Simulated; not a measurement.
## TiSi: clamped-ion strain scan

These are results of DFT r2SCAN, scalar-relativistic, plane waves, PAW, not measurements. The runs took a 500 eV cutoff, a Γ-centred 12×18×18 mesh and Gaussian smearing (0.15 eV). No spin polarisation. Energies are free energies at this smearing, counted from the undisturbed cell; pressure is positive in compression.

The undisturbed cell (as given, not relaxed at this level; it stands at -1.9 GPa, and it needn't be the usual structure):

```
Ti Si
1.0
     3.79895    0.00000    0.00000
     0.00000    1.80670    2.13948
     0.00000   -1.80670    2.13948
Ti Si
1 1
Cartesian
  0.0000 0.0000 0.1919
  1.8995 0.0000 2.3819
```

The cell is strained by ε times the Voigt pattern (1, 1, 0, 0, 0, 0) (xx, yy, zz, yz, xz, xy; engineering shear) with fractional coordinates fixed. The cell is metallic on the mesh throughout.

| ε | ΔE (meV/atom) | stress summed along the pattern (GPa, tension positive) | pressure (GPa) |
| --- | --- | --- | --- |
| -0.0400 | ? | ? | 12.7 |
| -0.0300 | 25.5 | -22.90 | 8.5 |
| -0.0200 | 9.3 | -13.48 | 4.7 |
| 0.0000 | 0.0 | 2.53 | -1.9 |
| 0.0100 | 5.5 | 9.26 | -4.8 |
| 0.0300 | ? | ? | -9.6 |
| 0.0400 | 55.6 | 25.24 | -11.6 |

Question: Give the withheld values.

Answer: ΔE (meV/atom) at ε = -0.0400: 50.3; stress summed along the pattern (GPa, tension positive) at ε = -0.0400: -33.38; ΔE (meV/atom) at ε = 0.0300: 33.8; stress summed along the pattern (GPa, tension positive) at ε = 0.0300: 20.55.

Time and hardware: 6 of the runs behind this (r2SCAN single point; inputs of 2 atoms) took 55 to 95 s of wall time each (median 70 s), on one thread of Arm Neoverse V1. Launch command: `dft run input.yaml --threads 1 --pin off --max-ram 2560MiB --backend cpu --events-out ev --progress --plain --runs-dir out`. The hosts were shared, and the program was a development build.
